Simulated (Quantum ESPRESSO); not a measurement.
A calculation with Quantum ESPRESSO 7.5 of Al2O3 (native input, structure typed inline):

pw.in

```
&CONTROL
  calculation = 'scf'
  prefix = 'pwscf'
  outdir = './tmp'
  pseudo_dir = './pseudo'
  tprnfor = .true.
  tstress = .true.
  disk_io = 'nowf'
/
&SYSTEM
  ibrav = 0
  nat = 5
  ntyp = 2
  ecutwfc = 55
  ecutrho = 440
  nbnd = 19
  occupations = 'smearing'
  smearing = 'fd'
  degauss = 0.00367493
/
&ELECTRONS
  conv_thr = 1d-09
  electron_maxstep = 120
  mixing_beta = 0.5
/
ATOMIC_SPECIES
Al    26.9815 Al.pbe-n-kjpaw_psl.1.0.0.UPF
O     15.9990 O.pbe-n-kjpaw_psl.0.1.UPF
CELL_PARAMETERS angstrom
   2.8843249500    0.0000000000    0.0000000000
  -1.4421624700    2.4978986800    0.0000000000
   0.0000000000    0.0000000000    9.3367544600
ATOMIC_POSITIONS crystal
Al     0.0016532100    0.9941611300    0.1514660500
Al     0.0016532100    0.9941611300    0.8514813900
O      0.3322311900    0.6705592500    0.2213344400
O      0.6655645300    0.3372259100    0.9990175200
O      0.3322311900    0.6705592500    0.7767006000
K_POINTS automatic
11 11 3 0 0 0
```

Potentials or basis: SSSP 1.3 efficiency PBE.

Command:

```console
$ OMP_NUM_THREADS=1 pw.x -in pw.in > pw.out
```

The cell comes from a database or a generator and needn't be the stable form of this composition.

Write the same calculation in another form: ASE script, structure from a POSCAR.

As run:

Contents of run.py:

```python
import numpy as np
from ase.calculators.espresso import Espresso, EspressoProfile
from ase.io import read

atoms = read('POSCAR')

input_data = {
    'control': {'calculation': 'scf', 'prefix': 'pwscf', 'outdir': './tmp', 'tprnfor': True, 'tstress': True, 'disk_io': 'nowf'},
    'system': {'ecutwfc': 55.0, 'ecutrho': 440.0, 'nbnd': 19, 'occupations': 'smearing', 'smearing': 'fd', 'degauss': 0.00367493},
    'electrons': {'conv_thr': 1e-09, 'electron_maxstep': 120, 'mixing_beta': 0.5},
}
pseudopotentials = {'Al': 'Al.pbe-n-kjpaw_psl.1.0.0.UPF', 'O': 'O.pbe-n-kjpaw_psl.0.1.UPF'}
profile = EspressoProfile(command='pw.x', pseudo_dir='pseudo')
dft = Espresso(profile=profile, input_data=input_data, pseudopotentials=pseudopotentials, kpts=(11, 11, 3), koffset=(0, 0, 0))
atoms.calc = dft

print(f'energy {atoms.get_potential_energy():.8f} eV')
print('forces (eV/A)')
print(np.round(atoms.get_forces(), 6))
print('stress (eV/A^3, Voigt)')
print(np.round(atoms.get_stress(), 8))
print(f'Fermi level {dft.get_fermi_level():.4f} eV')
```

Contents of POSCAR:

```
Al2O3
1.0
    2.8843249500      0.0000000000      0.0000000000
   -1.4421624700      2.4978986800      0.0000000000
    0.0000000000      0.0000000000      9.3367544600
Al O
2 3
Direct
    0.0016532100      0.9941611300      0.1514660500
    0.0016532100      0.9941611300      0.8514813900
    0.3322311900      0.6705592500      0.2213344400
    0.6655645300      0.3372259100      0.9990175200
    0.3322311900      0.6705592500      0.7767006000
```

Potentials or basis: SSSP 1.3 efficiency PBE.

Launch:

```console
$ OMP_NUM_THREADS=1 python run.py
```

Both were run:

|  | native input, structure typed inline | ASE script, structure from a POSCAR |
| --- | --- | --- |
| Pressure | 0.6 GPa | 0.6 GPa |
| Largest force | 0.767 eV/Å | 0.767 eV/Å |
| Band gap on the k mesh | 4.74 eV, indirect (least direct gap 4.99 eV) | 4.74 eV, indirect (least direct gap 4.99 eV) |

Keys that steer only the numerical path or the files written may differ.

Caveat: an odd mesh through Γ misses points on the zone boundary, where band edges often lie.

Timing: of two timed runs behind this (PBE single point; inputs of 5 atoms), the shorter needed 2.4 min of wall time and the longer 2.5 min, on one thread of Intel Xeon Platinum 8375C (Ice Lake). The hosts were shared, so the times are rough.
